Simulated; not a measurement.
# AgNO₃: computed properties

These are results of an electronic-structure code, DFT PBE+D3(BJ), scalar-relativistic, plane waves, PAW, not measurements.

Cutoff 420 eV; k points 6×6×6 on the computed 5-atom cell (Γ-centred); Gaussian smearing, width 0.02 eV; no spin polarisation.

The structure is relaxed at this level of theory with its symmetry kept. Whether it is the stable form of this composition wasn't checked.

Symmetry: R3m, No. 160, trigonal system. The conventional cell has a = 5.154 Å, b = 5.154 Å, c = 8.366 Å, α = 90.00°, β = 90.00°, γ = 120.00°. Around Ag (site symmetry 3m) lie 9 O at 2.67 to 2.72 Å and 3 N at 3.06 Å. Around N (site symmetry 3m) lie 3 O at 1.26 Å. O (site symmetry m) is surrounded by 1 N at 1.26 Å.

```
Volume per atom                                                                                                                             : 12.83 Å³
Kohn–Sham band gap                                                                                                                          : 1.71 eV, indirect from L to T
Löwdin character of the top 1 eV of the valence band                                                                                        : Ag 4d 58 %, O 2p 41 %
Löwdin character of the lowest 1 eV of the conduction band                                                                                  : O 2p 41 %, N 2p 28 %, Ag 5s 24 %
Electron masses at the edge by Cartesian direction of the standard setting (m_e; degenerate bands sorted by energy; no spin-orbit coupling) : x: 0.67; y: 0.67; z: 3.6
Hole masses at the edge by Cartesian direction of the standard setting (m_e; degenerate bands sorted by energy; no spin-orbit coupling)     : x: 1.4; y: 1.7; z: 12
Bulk modulus                                                                                                                                : 31 GPa
Its pressure derivative                                                                                                                     : 5.8
Electronic dielectric constant xx, yy, zz of the standard setting (independent particles)                                                   : 4.6, 4.6, 2.8
Bader charges (e)                                                                                                                           : Ag (1 in the cell) 0.77, N (1 in the cell) 0.83, O (3 in the cell) -0.53
```

Cost: 12 runs of about 2.6 core-minutes in all, on AMD EPYC 9R45 (Zen 5) (shared hosts).